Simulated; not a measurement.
**SrAgAs: what symmetry allows forces and stress to be**

```yaml
crystal:
  lattice:
    - [4.59195, -0.01164, 0.00000]
    - [-2.30606, 3.90930, 0.00000]
    - [0.00000, 0.00000, 8.31247]
  atoms:
    - { symbol: Sr, position: [0.99770, 0.00873, 0.00416] }
    - { symbol: Sr, position: [0.99770, 0.00873, 0.49584] }
    - { symbol: Ag, position: [0.36647, 0.68121, 0.75000] }
    - { symbol: Ag, position: [0.68034, 0.34764, 0.25000] }
    - { symbol: As, position: [0.33163, 0.64920, 0.25000] }
    - { symbol: As, position: [0.62617, 0.30447, 0.75000] }
```

Level of theory: DFT PBE, scalar-relativistic, plane waves, PAW.

Cutoff 420 eV; k points 8×8×4 on the computed 6-atom cell (Γ-centred); Gaussian smearing, width 0.10 eV; no spin polarisation.

This distorted cell has space group Pm, with 2 operations.

**Question.** Without a calculation: in which directions can each atom feel a force?

**Answer.** A force must be left unchanged by every operation that keeps its atom in place, so it lies in the space that those operations leave fixed. Atoms that the group maps onto each other feel forces of one size.
```
atom site symmetry operations at the site equivalent to atom allowed force (Cartesian)
 Sr1              1                       1                   1                              any direction
 Sr2              1                       1                   1                              any direction
 Ag3              m                       2                   3  in the plane normal to (0.00, 0.00, 1.00)
 Ag4              m                       2                   4  in the plane normal to (0.00, 0.00, 1.00)
 As5              m                       2                   5  in the plane normal to (0.00, 0.00, 1.00)
 As6              m                       2                   6  in the plane normal to (0.00, 0.00, 1.00)
```

That leaves 11 independent force components of 18, tied by 2 conditions that the forces sum to zero, so 9 remain. A relaxation in this cell that keeps the symmetry moves the atoms in these directions alone.

**Question.** And the stress tensor?

**Answer.** It must be invariant under the point group, which leaves 4 independent components: yz, xz vanish.

**Question.** Do the computed values obey this?

**Answer.** Yes. Forces (eV/Å):
```
Sr1  0.094 -0.132 -0.233
Sr2  0.094 -0.132  0.233
Ag3 -0.610 -0.792  0.000
Ag4 -0.080 -0.399  0.000
As5 -0.095  0.510  0.000
As6  0.598  0.945  0.000
```

Stress (GPa, compression positive, xx yy zz yz xz xy): 1.13 3.55 1.80 0.00 0.00 -0.41. The program imposes the same operations on density, forces and stress, so this confirms the analysis and is no independent test of the calculation.

The PBE single point behind this (6 atoms in its input) took 59 s on one thread (processor not recorded). The program was a development build.
